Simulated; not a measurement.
The cell is SiO2 (started from an entry of an open crystallographic database); cell and atoms were relaxed with r2SCAN. Space group P3_121 (No. 152), trigonal; conventional cell a = 4.920 Å, c = 5.415 Å, 12.61 Å³ an atom. Si has 4 O at 1.61–1.62 Å; O has 2 Si at 1.61–1.62 Å.

```
Si O
1.0
     4.91962    0.00000    0.00000
    -2.45981    4.26052    0.00000
     0.00000    0.00000    5.41503
Si O
3 6
Direct
  0.53112 0.00000 0.33333
  0.00000 0.53112 0.66667
  0.46888 0.46888 0.00000
  0.14396 0.41312 0.88223
  0.58688 0.73084 0.21556
  0.26916 0.85604 0.54890
  0.41312 0.14396 0.11777
  0.73084 0.58688 0.78444
  0.85604 0.26916 0.45110
```

4 runs of the program on this cell differ in the functional (and in the settings that go with it). Levels are in eV from each run's valence top; v1 is the last filled band, c1 the first empty one.

Run A, mean stress +5.5 GPa (compression positive):
```tsv
point	v2	v1	c1	c2
Γ	-0.30	-0.30	5.95	9.28
M	-0.27	-0.04	8.21	8.95
K	-0.43	0.00	8.87	8.87
```

Run B, mean stress +0.2 GPa (compression positive):
```tsv
point	v2	v1	c1	c2
Γ	-0.32	-0.32	7.78	11.23
M	-0.28	-0.04	10.18	10.91
K	-0.46	0.00	10.85	10.85
```

Run C, mean stress 0.0 GPa (compression positive):
```tsv
point	v2	v1	c1	c2
Γ	-0.32	-0.32	8.55	12.02
M	-0.29	-0.04	10.96	11.69
K	-0.46	0.00	11.63	11.63
```

Run D, mean stress 0.0 GPa (compression positive):
```tsv
point	v2	v1	c1	c2
Γ	-0.30	-0.30	6.60	10.09
M	-0.27	-0.04	8.97	9.70
K	-0.44	0.00	9.64	9.64
```

Task: Match the runs to PBE, r2SCAN, HSE06, PBE0.

Result: A is PBE, B is HSE06, C is PBE0, D is r2SCAN. In order of the gap: PBE 5.95, r2SCAN 6.60, HSE06 7.78, PBE0 8.55 eV.

No spin polarisation and no zero-point or thermal motion.

The program warns that its thresholds are loose for a hybrid's stress.

The meshes of the hybrids are coarse, so their gaps aren't converged to the digits shown.

Wall times with 9 atoms in the input: PBE band structure, 10 s on 2 threads; r2SCAN single point, 12 s on 2 threads; PBE relaxation, 31 s on 2 threads; r2SCAN relaxation, 49 s on 2 threads; PBE0 single point, 97 s on one NVIDIA H100 GPU, with 2 threads; HSE06 single point, 2.6 min on one NVIDIA H100 GPU, with 2 threads. They ran on 2 threads of AMD EPYC 7R13 (Zen 3), plus one NVIDIA H100 GPU for 2 of the runs. The times give a sense of scale, and aren't a controlled comparison. The hosts were shared, and the program was a development build.
